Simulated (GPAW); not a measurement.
Here is a GPAW 26.7.0 calculation.

run.py

```python
from ase.eos import EquationOfState
from ase.io import Trajectory
from ase.spacegroup import crystal
from ase.units import GPa
from gpaw import GPAW, PW

# Ga 4a
# N 4d
atoms = crystal(['Ga', 'N'],
                basis=[[0.0, 0.0, 0.0],
                       [0.25, 0.25, 0.75]],
                spacegroup=216, setting=1,  # F-43m
                cellpar=[4.50700122, 4.50700122, 4.50700122, 90.0, 90.0, 90.0],
                primitive_cell=True)

traj = Trajectory('eos.traj', 'w')
volumes, energies = [], []
for x in [0.94, 0.96, 0.98, 1.0, 1.02, 1.04, 1.06]:
    a = atoms.copy()
    a.set_cell(atoms.cell * x**(1 / 3), scale_atoms=True)
    calc = GPAW(mode=PW(800),
                xc='MGGA_X_SCAN+MGGA_C_SCAN',
                kpts={'size': (10, 10, 10), 'gamma': True},
                occupations={'name': 'fermi-dirac', 'width': 0.05},
                nbands=11,
                convergence={'density': 1e-05, 'energy': 1e-05},
                maxiter=150,
                txt=f'eos-{x:.2f}.txt')
    a.calc = calc
    energies.append(a.get_potential_energy(force_consistent=True))
    volumes.append(a.get_volume())
    p = -a.get_stress()[:3].mean() / GPa
    calc.write(f'eos-{x:.2f}.gpw')
    traj.write(a)
    print(f'{x:.2f} {volumes[-1]:10.4f} A^3 {energies[-1]:14.6f} eV {p:9.3f} GPa', flush=True)

v0, e0, B = EquationOfState(volumes, energies, eos='birchmurnaghan').fit()
print(f'V0 = {v0:.4f} A^3, E0 = {e0:.6f} eV, B0 = {B / GPa:.2f} GPa')
```

Potentials or basis: GPAW PAW data sets (gpaw-data 1.2.1), pw.

Launch:

```sh
$ OMP_NUM_THREADS=1 python run.py
```

Problem. Predict the bulk modulus.

Solution. 217 GPa (rough).

Problem. Predict the equilibrium volume.

Solution. 11.71 Å³/atom (rough: see the caveat).

Energy against volume, from the lowest point:
| volume (Å³/atom) | energy (meV/atom) |
| --- | --- |
| 10.757 | 61.20 |
| 10.986 | 34.03 |
| 11.215 | 15.43 |
| 11.444 | 4.37 |
| 11.673 | 0.00 |
| 11.902 | 2.47 |
| 12.131 | 9.73 |

Caveat: the data sets keep Ga 3d, Li 1s and Be 1s frozen, and some such compounds lay over 1.5 % in volume off other programs; the PAW data sets were made with another functional, which shifts forces and pressure a little.

Cost: the SCAN equation of state behind this (2 atoms in its input) needed 4.3 min of wall time on one thread of Intel Xeon Platinum 8488C (Sapphire Rapids). The host was shared with other jobs, which can slow a run.
